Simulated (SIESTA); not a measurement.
**Cs in SIESTA: the effect of target pressure**

Cs:

```
CELL_PARAMETERS angstrom
-3.12847 3.12847 3.12847
3.12847 -3.12847 3.12847
3.12847 3.12847 -3.12847
ATOMIC_POSITIONS crystal
Cs 0.00000 0.00000 0.00000
```

Alike in all runs:

```yaml
Program: SIESTA 5.4.2
Task: relaxation of cell and atoms
Functional: PBEsol
Potentials_or_basis: PseudoDojo 0.4 standard (PBEsol files)
Basis: DZP (energy shift 0.003 Ry; two zetas on semicore shells; d shell added on Cs)
Grid_cutoff: 500 Ry
Energy_shift: 0.003 Ry
k_mesh: 4 × 4 × 4
Occupations: fermi-dirac, width 0.05 eV
Spin: no spin polarisation
```

Each run relaxes the cell or the atoms first.

```tsv
target pressure	target pressure	relaxed volume (Å³/atom)
0 GPa	-	103.69
5 GPa	5 GPa	?
10 GPa	10 GPa	34.81
```

Problem. What does the run with target pressure 5 GPa give?

Solution. Relaxed volume 41.56 Å³/atom.

Caveats: the volume moved by over 15 %; the basis of atomic orbitals isn't converged, which shifts pressures, moduli and gaps.

Cost: 3 timed runs behind this (PBEsol cell relaxation) took 64 s to 4.3 min of wall time each, on one thread of Intel Xeon at 2.5 GHz (Skylake/Cascade Lake). Launch command: `siesta < Cs.fdf > Cs.out 2>&1`. The hosts were shared, so the times are rough.
